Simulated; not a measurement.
Space group P2/m (No. 10). a = 5.162 Å, b = 3.253 Å, c = 7.734 Å, α = 90.00°, β = 105.56°, γ = 90.00°
```
atom site symmetry x y z
  Li    2n m  0.2624  0.5000  0.3288
  Li    1e       2/m  0.5000  0.5000  0.0000
  Sn    2m m  0.2474  0.0000  0.6606
  Sn    1a       2/m  0.0000  0.0000  0.0000
```

Equation of state of this LiSn structure (not necessarily the ground state), with shape and atoms relaxed at each volume where symmetry leaves them free. It has no gap at any of these volumes. All numbers below come from an electronic-structure code, DFT PBE, scalar-relativistic, plane waves, PAW.

Plane waves to 420 eV, a k mesh through Γ of 8×12×6 on the computed 6-atom cell and Gaussian smearing (0.10 eV); no spin polarisation.

```tsv
V (Å³/atom)	E − E(largest V) (meV/atom)	P (GPa)
18.348	20.52	5.72
18.974	1.83	3.94
19.599	-10.48	2.41
20.225	-17.27	1.13
20.851	-19.33	-0.02
21.476	-17.33	-0.98
22.102	-11.86	-1.80
22.936	0.00	-2.72
```

Question: Fit a third-order Birch–Murnaghan equation to E(V).

Answer: V0 = 20.84 Å³/atom, B0 = 35 GPa, B0' = 4.1.

Cost: 8 runs of about 27 core-minutes in all, on Arm Neoverse V1 (shared hosts).